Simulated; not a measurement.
Crystal: BaCo2As2.

```xyz
5
Lattice="-2.0010 2.0010 6.1956 2.0010 -2.0010 6.1956 2.0010 2.0010 -6.1956" Properties=species:S:1:pos:R:3 pbc="T T T"
Ba    0.0000    0.0000    0.0000
As    0.0000    0.0000    4.2492
As    0.0000    0.0000    8.1420
Co    2.0010    0.0000    3.0978
Co    0.0000    2.0010    3.0978
```

The cell is a database's computed one.

```yaml
Program: an electronic-structure code
Task: relaxation of cell and atoms
Functional: PBE
Dispersion: D4
Potentials_or_basis: built-in PAW
Cutoff: "420 eV (not typed: the program's choice for these potentials)"
k_mesh: 9 × 9 × 9
Occupations: fermi-dirac, width 0.05 eV
Spin: collinear spin, ferromagnetic start
Starting_moments: "[0.0, 0.0, 0.0, 2.0, 2.0] μB"
```

At the start: volume 19.85 Å³/atom.

Task: How do energy, volume and symmetry change on relaxing?

Result: It ends after 8 steps and the volume is 19.05 Å³/atom (-4.0 %); space group I4/mmm (No. 139, to 0.05 Å); moment 0.79 μB per cell.

Step by step:
```tsv
step	energy change (eV)	largest force (eV/Å)	volume (Å³)
1	0.0000	0.5409	99.23
2	-0.0536	0.0612	94.23
3	-0.0641	0.0380	95.43
4	-0.0688	0.0236	95.67
5	-0.0701	0.0008	95.48
6	-0.0703	0.0022	95.33
7	-0.0704	0.0017	95.27
8	-0.0695	0.0017	95.27
```

Final structure:
```xyz
5
Lattice="-1.9453 1.9453 6.2935 1.9453 -1.9453 6.2935 1.9453 1.9453 -6.2935" Properties=species:S:1:pos:R:3 pbc="T T T"
Ba    0.0000    0.0000    0.0000
As    0.0000    0.0000    4.3977
As    0.0000    0.0000    8.1894
Co    1.9453    0.0000    3.1468
Co    0.0000    1.9453    3.1468
```

Caveat: the plane-wave basis is chosen anew once the cell has moved, so the energies of steps on either side of that aren't comparable; pairwise dispersion overbinds metals, which lowers pressure and volume.

The PBE+D4 cell relaxation behind this (5 atoms in its input) took 4.3 min (wall time) on 2 threads of Intel Xeon Platinum 8175M (Skylake/Cascade Lake), with a peak memory of 0.88 GiB. Launch command: `dft run input.yaml --threads 2 --pin off --max-ram 5632MiB --backend cpu --events-out ev --progress --plain --runs-dir out`. The host was shared with other jobs. The program was a development build.
